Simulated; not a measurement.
TiCo3:

```xyz
4
Lattice="3.5710 0.0000 0.0000 0.0000 3.5710 0.0000 0.0000 0.0000 3.5710" Properties=species:S:1:pos:R:3 pbc="T T T"
Co    1.7855    1.7855    0.0000
Co    1.7855    0.0000    1.7855
Co    0.0000    1.7855    1.7855
Ti    0.0000    0.0000    0.0000
```

Base run:

* Program: an electronic-structure code
* Functional: PBE
* Potentials or basis: built-in PAW
* Cutoff: 420 eV (not typed: the program's choice for these potentials)
* k mesh: 6 × 6 × 6
* Occupations: fermi-dirac, width 0.05 eV
* Spin: collinear spin, ferromagnetic start
* Starting moments: [3.0, 3.0, 3.0, 1.5] μB
* Fixed moment: 10.5 μB

Its results: pressure 50.8 GPa; site moments Co +2.62; Ti +1.56 μB.

The run is repeated on the same cell with these changes: fixed moment from 10.5 μB to 7 μB; moments at the start from [3.0, 3.0, 3.0, 1.5] to [2.0, 2.0, 2.0, 1.0]. What comes out?

Pressure 28.8 GPa; site moments Co +2.01; Ti +0.56 μB.

Caveats: the pressure on the cell as given is tens of GPa; the total moment is fixed, so each spin has its own Fermi level; the thresholds are loose for stress.

Time and hardware: of two timed runs behind this (PBE single point; inputs of 4 atoms), the shorter needed 2.6 s of wall time and the longer 3.4 s, on 2 threads of Arm Neoverse V2. The hosts were shared, and the program was a development build.
